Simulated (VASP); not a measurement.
# TlCl (Pm-3m) in VASP: vibrations by perturbation theory with PBE

Aim: the vibrations by perturbation theory of TlCl with PBE.

All numbers are computed with VASP 6.6.1; they aren't measurements. Logs are shortened: lines on timing, memory, paths and dates and some standing lists are left out, and cuts for length are marked.

### 1 The cell of the first run

It takes space group Pm-3m (No. 221, cubic). Conventional cell: a = 3.897 Å, b = 3.897 Å, c = 3.897 Å, α = 90.00°, β = 90.00°, γ = 90.00°. Tl (site symmetry m-3m) has 8 Cl at 3.37 Å and 6 Tl at 3.90 Å within 4.4 Å. Within 4.4 Å of Cl (site symmetry m-3m) lie 8 Tl at 3.37 Å and 6 Cl at 3.90 Å.

### 2 Vibrations by perturbation theory, PBE

The input, INCAR:

```
SYSTEM = TlCl
PREC = Accurate
ENCUT = 500
EDIFF = 1E-8
ISMEAR = 0
SIGMA = 0.01
LREAL = .False.
LASPH = .True.
NELM = 120
ALGO = Normal
ISIF = 2
LWAVE = .False.
LCHARG = .False.
GGA = PE
IBRION = 8
NSW = 1
LEPSILON = .True.
GGA_COMPAT = .False.
```

The input, KPOINTS:

```
Automatic mesh
0
Gamma
  6 6 6
  0 0 0
```

The input, POSCAR:

```
TlCl
1.0
    3.8966214277      0.0000000000      0.0000000000
    0.0000000000      3.8966214277      0.0000000000
    0.0000000000      0.0000000000      3.8966214277
Tl Cl
1 1
Direct
    0.0000000000      0.0000000000      0.0000000000
    0.5000000000      0.5000000000      0.5000000000
```

Potentials or basis: VASP PAW PBE potentials, release 64 (Tl_d, Cl).

Launch:

```bash
$ cat potpaw_PBE.64/Tl_d/POTCAR potpaw_PBE.64/Cl/POTCAR > POTCAR
$ mpirun -np 1 vasp_std > vasp.out
```

OUTCAR:

```text
SYSTEM = TlCl
   PREC = Accurate
   ENCUT = 500
   EDIFF = 1E-8
   ISMEAR = 0
   LREAL = .False.
   LASPH = .True.
   NELM = 120
   ISIF = 2
   GGA = PE
   IBRION = 8
   NSW = 1
   LEPSILON = .True.

 ion  position               nearest neighbor table
   1  0.000  0.000  0.000-   2 3.37   2 3.37   2 3.37   2 3.37   2 3.37   2 3.37   2 3.37   2 3.37

   2  0.500  0.500  0.500-   1 3.37   1 3.37   1 3.37   1 3.37   1 3.37   1 3.37   1 3.37   1 3.37

  LATTYP: Found a simple cubic cell.
 ALAT       =     3.8966214277

  Lattice vectors:

 A1 = (   3.8966214277,   0.0000000000,   0.0000000000)
 A2 = (   0.0000000000,   3.8966214277,   0.0000000000)
 A3 = (   0.0000000000,   0.0000000000,   3.8966214277)

Analysis of symmetry for initial positions (statically):
=====================================================================
 Subroutine PRICEL returns:
 Original cell was already a primitive cell.

 Routine SETGRP: Setting up the symmetry group for a
 simple cubic supercell.

 Subroutine GETGRP returns: Found 48 space group operations
 (whereof 48 operations were pure point group operations)
 out of a pool of 48 trial point group operations.

The static configuration has the point symmetry O_h .

Analysis of symmetry for dynamics (positions and initial velocities):
=====================================================================
 Subroutine PRICEL returns:
 Original cell was already a primitive cell.

 Routine SETGRP: Setting up the symmetry group for a
 simple cubic supercell.

 Subroutine GETGRP returns: Found 48 space group operations
 (whereof 48 operations were pure point group operations)
 out of a pool of 48 trial point group operations.

The dynamic configuration has the point symmetry O_h .

 Subroutine INISYM returns: Found 48 space group operations
 (whereof 48 operations are pure point group operations),
 and found     1 'primitive' translations

[... 568 lines left out ...]
 ------------------------------------------------------
           5.115940    -0.000000     0.000000
           0.000000     5.115940     0.000000
           0.000000     0.000000     5.115940
 ------------------------------------------------------

 PIEZOELECTRIC TENSOR (including local field effects)  for field in x, y, z        (e  Angst)
          XX          YY          ZZ          XY          YZ          ZX
  --------------------------------------------------------------------------------
  x     0.00000     0.00000     0.00000     0.00000     0.00000     0.00000
  y     0.00000     0.00000     0.00000     0.00000     0.00000     0.00000
  z     0.00000     0.00000     0.00000     0.00000     0.00000     0.00000

 PIEZOELECTRIC TENSOR (including local field effects)  for field in x, y, z        (C/m^2)
          XX          YY          ZZ          XY          YZ          ZX
  --------------------------------------------------------------------------------
  x     0.00000     0.00000     0.00000     0.00000     0.00000     0.00000
  y     0.00000     0.00000     0.00000     0.00000     0.00000     0.00000
  z     0.00000     0.00000     0.00000     0.00000     0.00000     0.00000

 BORN EFFECTIVE CHARGES (including local field effects) (in |e|, cummulative output)
 ---------------------------------------------------------------------------------
 ion    1
    1     1.98496    -0.00000     0.00000
    2     0.00000     1.98496     0.00000
    3     0.00000     0.00000     1.98496
 ion    2
    1    -1.98496     0.00000    -0.00000
    2    -0.00000    -1.98496     0.00000
    3    -0.00000    -0.00000    -1.98496

 INTERNAL STRAIN TENSOR FOR ION    2 for displacements in x,y,z  (eV/Angst):
          X           Y           Z          XY          YZ          ZX
  --------------------------------------------------------------------------------
  x     0.00000     0.00000     0.00000     0.00000     0.00000     0.00000
  y     0.00000     0.00000     0.00000     0.00000     0.00000     0.00000
  z     0.00000     0.00000     0.00000     0.00000     0.00000     0.00000

 SECOND DERIVATIVES (NOT SYMMETRIZED)
 ------------------------------------
               1X          1Y          1Z          2X          2Y          2Z
  1X    -0.048113   -0.000000   -0.000000    0.048113    0.000000    0.000000
  1Y    -0.000000   -0.048113    0.000000    0.000000    0.048113   -0.000000
  1Z     0.000000    0.000000   -0.048113   -0.000000   -0.000000    0.048113
  2X     0.044800   -0.000000    0.000000   -0.044800    0.000000   -0.000000
  2Y    -0.000000    0.044800    0.000000    0.000000   -0.044800   -0.000000
  2Z    -0.000000   -0.000000    0.044800    0.000000    0.000000   -0.044800

 Eigenvectors and eigenvalues of the dynamical matrix
 ----------------------------------------------------

   1 f  =    0.605333 THz     3.803418 2PiTHz   20.191726 cm-1     2.503454 meV
             X         Y         Z           dx          dy          dz
      0.000000  0.000000  0.000000    -0.396429   -0.000000    0.000000
      1.948311  1.948311  1.948311     0.918065   -0.000000    0.000000
[... 21 lines left out ...]
   6 f/i=    0.007858 THz     0.049374 2PiTHz    0.262119 cm-1     0.032499 meV
             X         Y         Z           dx          dy          dz
      0.000000  0.000000  0.000000     0.085913    0.095162    0.909070
      1.948311  1.948311  1.948311     0.037098    0.041092    0.392544

--------------------------------------------------------------------------------------------------------

 MACROSCOPIC STATIC DIELECTRIC TENSOR IONIC CONTRIBUTION
 ------------------------------------------------------
         259.229794     0.000000     0.000000
           0.000000   259.229794     0.000000
           0.000000     0.000000   259.229794
 ------------------------------------------------------

 ELASTIC MODULI CONTR FROM IONIC RELAXATION (kBar)
 Direction    XX          YY          ZZ          XY          YZ          ZX
 --------------------------------------------------------------------------------
 XX           0.0000      0.0000      0.0000      0.0000      0.0000      0.0000
 YY           0.0000      0.0000      0.0000      0.0000      0.0000      0.0000
 ZZ           0.0000      0.0000      0.0000      0.0000      0.0000      0.0000
 XY           0.0000      0.0000      0.0000      0.0000      0.0000      0.0000
 YZ           0.0000      0.0000      0.0000      0.0000      0.0000      0.0000
 ZX           0.0000      0.0000      0.0000      0.0000      0.0000      0.0000
 --------------------------------------------------------------------------------

 PIEZOELECTRIC TENSOR IONIC CONTR  for field in x, y, z        (C/m^2)
          XX          YY          ZZ          XY          YZ          ZX
  --------------------------------------------------------------------------------
  x     0.00000     0.00000     0.00000     0.00000     0.00000     0.00000
  y     0.00000     0.00000     0.00000     0.00000     0.00000     0.00000
  z     0.00000     0.00000     0.00000     0.00000     0.00000     0.00000
```

OSZICAR:

```text
N       E                     dE             d eps       ncg     rms          rms(c)
DAV:   1     0.101262697521E+03    0.10126E+03   -0.99614E+03   576   0.122E+03
DAV:   2    -0.211185389053E+01   -0.10337E+03   -0.99956E+02   704   0.251E+02
DAV:   3    -0.643387692330E+01   -0.43220E+01   -0.43161E+01   626   0.476E+01
DAV:   4    -0.646546226748E+01   -0.31585E-01   -0.31584E-01   686   0.488E+00
[... 161 lines left out ...]
RMM:  10    -0.196506616934E+00    0.74087E-07    0.37956E-09  1776   0.379E-05    0.783E-06
RMM:  11    -0.196506554941E+00    0.61993E-07    0.16338E-08  1711   0.155E-05    0.176E-06
RMM:  12    -0.196506586746E+00   -0.31804E-07   -0.33554E-08  1394   0.342E-06    0.641E-07
RMM:  13    -0.196506575126E+00    0.11620E-07    0.24772E-08  1072   0.164E-06    0.209E-07
RMM:  14    -0.196506573672E+00    0.14542E-08   -0.20458E-10   372   0.107E-06    0.109E-07
 Linear response finished
```

It took 3.5 min on 1 thread of Intel Xeon Platinum 8488C (Sapphire Rapids), shared host; peak memory 0.22 GiB.

What came out:

* Electronic dielectric tensor (diagonal): 5.12
* Born charges (mean of the diagonal): Tl +1.98; Cl -1.98 e
* Highest phonon frequency at Γ, LO-TO splitting left out: 20 cm⁻¹

Phonon frequencies in cm⁻¹ (negative: imaginary):
| q point | frequencies |
| --- | --- |
| (0.000, 0.000, 0.000) | 0 0 0 20 20 20 |

Electronic dielectric tensor:
```
5.12 0.00 0.00
0.00 5.12 0.00
0.00 0.00 5.12
```

Born effective charge tensors (e):
atom 1, Tl
```
1.98 0.00 0.00
0.00 1.98 0.00
0.00 0.00 1.98
```
atom 2, Cl
```
-1.98  0.00  0.00
 0.00 -1.98  0.00
 0.00  0.00 -1.98
```

Caveat: spin-orbit coupling is left out, which moves the levels of the heavy elements.
